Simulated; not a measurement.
# CdSe with sulfur replacing Se: field gradients at two levels of theory

Cell: a supercell of CdSe (wurtzite type, P6_3mc) built from a structure deposited in the COD, with the ions relaxed around the defect (PBE).

```yaml
crystal:
  lattice:
    - [8.60000, 0.00000, 0.00000]
    - [-4.30000, 7.44782, 0.00000]
    - [0.00000, 0.00000, 14.04000]
  atoms:
    - { symbol: Cd, position: [0.16667, 0.33333, 0.00967] }
    - { symbol: Cd, position: [0.16667, 0.33333, 0.50325] }
    - { symbol: Cd, position: [0.16585, 0.83292, 0.00259] }
    - { symbol: Cd, position: [0.16817, 0.83408, 0.50122] }
    - { symbol: Cd, position: [0.66708, 0.33415, 0.00259] }
    - { symbol: Cd, position: [0.66592, 0.33183, 0.50122] }
    - { symbol: Cd, position: [0.66708, 0.83292, 0.00259] }
    - { symbol: Cd, position: [0.66592, 0.83408, 0.50122] }
    - { symbol: Cd, position: [0.32886, 0.17114, 0.24972] }
    - { symbol: Cd, position: [0.33308, 0.16692, 0.75397] }
    - { symbol: Cd, position: [0.32886, 0.65772, 0.24972] }
    - { symbol: Cd, position: [0.33308, 0.66617, 0.75397] }
    - { symbol: Cd, position: [0.84228, 0.17114, 0.24972] }
    - { symbol: Cd, position: [0.83383, 0.16692, 0.75397] }
    - { symbol: Cd, position: [0.83333, 0.66667, 0.25245] }
    - { symbol: Cd, position: [0.83333, 0.66667, 0.75017] }
    - { symbol: S, position: [0.16667, 0.33333, 0.19082] }
    - { symbol: Se, position: [0.16667, 0.33333, 0.69081] }
    - { symbol: Se, position: [0.16742, 0.83371, 0.19055] }
    - { symbol: Se, position: [0.16836, 0.83418, 0.68966] }
    - { symbol: Se, position: [0.66629, 0.33258, 0.19055] }
    - { symbol: Se, position: [0.66582, 0.33164, 0.68966] }
    - { symbol: Se, position: [0.66629, 0.83371, 0.19055] }
    - { symbol: Se, position: [0.66582, 0.83418, 0.68966] }
    - { symbol: Se, position: [0.33255, 0.16745, 0.43806] }
    - { symbol: Se, position: [0.33217, 0.16783, 0.94215] }
    - { symbol: Se, position: [0.33255, 0.66510, 0.43806] }
    - { symbol: Se, position: [0.33217, 0.66433, 0.94215] }
    - { symbol: Se, position: [0.83490, 0.16745, 0.43806] }
    - { symbol: Se, position: [0.83567, 0.16783, 0.94215] }
    - { symbol: Se, position: [0.83333, 0.66667, 0.44056] }
    - { symbol: Se, position: [0.83333, 0.66667, 0.93850] }
```

Atom numbers follow the list; atoms alike are taken as one site, whose name carries the number of the first.

First run. Computed with an electronic-structure code: DFT, PBE, plane waves and PAW, scalar-relativistic, 420 eV cutoff, Γ-centred 3×3×2 k-points, Fermi–Dirac smearing 0.01 eV.

```tsv
site	atom	V_zz (10²¹ V/m²)	η
Cd1	1	-1.26	0.00
Cd2	2	-0.20	0.00
Cd3	3	0.39	0.06
Cd4	4	0.39	0.44
Cd9	9	-1.09	0.09
Cd10	10	-0.33	0.06
Cd15	15	0.17	0.00
Cd16	16	0.67	0.00
S	17	-0.18	0.00
Se19	19	1.74	0.66
Se20	20	0.73	0.01
Se25	25	1.12	0.19
Se26	26	1.31	0.55
Se32	32	0.45	0.00
```

Second run. The same atoms and settings, except that the functional is r2SCAN and the cutoff is 500 eV.

Q: Given the first result, estimate the second.

A: 

```
site  atom   V_zz     η  change of V_zz
 Cd1     1  -1.40  0.00           -0.14
 Cd2     2  -0.22  0.00           -0.02
 Cd3     3   0.42  0.04           +0.03
 Cd4     4   0.43  0.45           +0.04
 Cd9     9  -1.24  0.05           -0.15
Cd10    10  -0.36  0.08           -0.03
Cd15    15   0.21  0.00           +0.04
Cd16    16   0.74  0.00           +0.07
   S    17  -0.17  0.00           +0.01
Se19    19   1.71  0.66           -0.03
Se20    20   0.70  0.03           -0.03
Se25    25   1.10  0.18           -0.02
Se26    26   1.28  0.56           -0.03
Se32    32   0.41  0.00           -0.04
```

The largest change of V_zz is on Cd9, from -1.09 to -1.24. In per cent, |V_zz| changes by +9 to +14 on Cd, -4 to -2 on Se (all sites that start above 0.5). The table leaves out 2 of the 16 sites, with |V_zz| up to 0.74; their tensors move by 0.02 at most along any direction. The statements above cover all sites.

The defect repeats with the cell of 32 atoms, so it feels its images: sites between two images don't show the values beside a lone defect, and zeros or small values of η there can come from the images' arrangement. Cd and Se carry a gradient in the pure host already, so the values there aren't the defect's effect alone. The relaxation keeps the site symmetry 3m of the start, so the impurity can move only along its axis; a start off the site could end lower. Without spin–orbit coupling (the program notes it for Cd) the gradients can shift by some per cent, and by up to a factor of two as the program warns.
For the first run: With a gap of 0.7 eV on this mesh, small gradients can still move by 0.1 × 10²¹ V/m² or more as the k-mesh gets denser.

Cost: of two timed runs behind this (inputs of 32 atoms), the shorter took 3 min of wall time and the longer 4.3 min, on 4 threads of Arm Neoverse V1. Launch command: `dft run input.yaml --threads 4 --pin off --max-ram 8192MiB --backend cpu --events-out ev --progress --plain --runs-dir out`. The machines were shared with other jobs. The program was a development build.
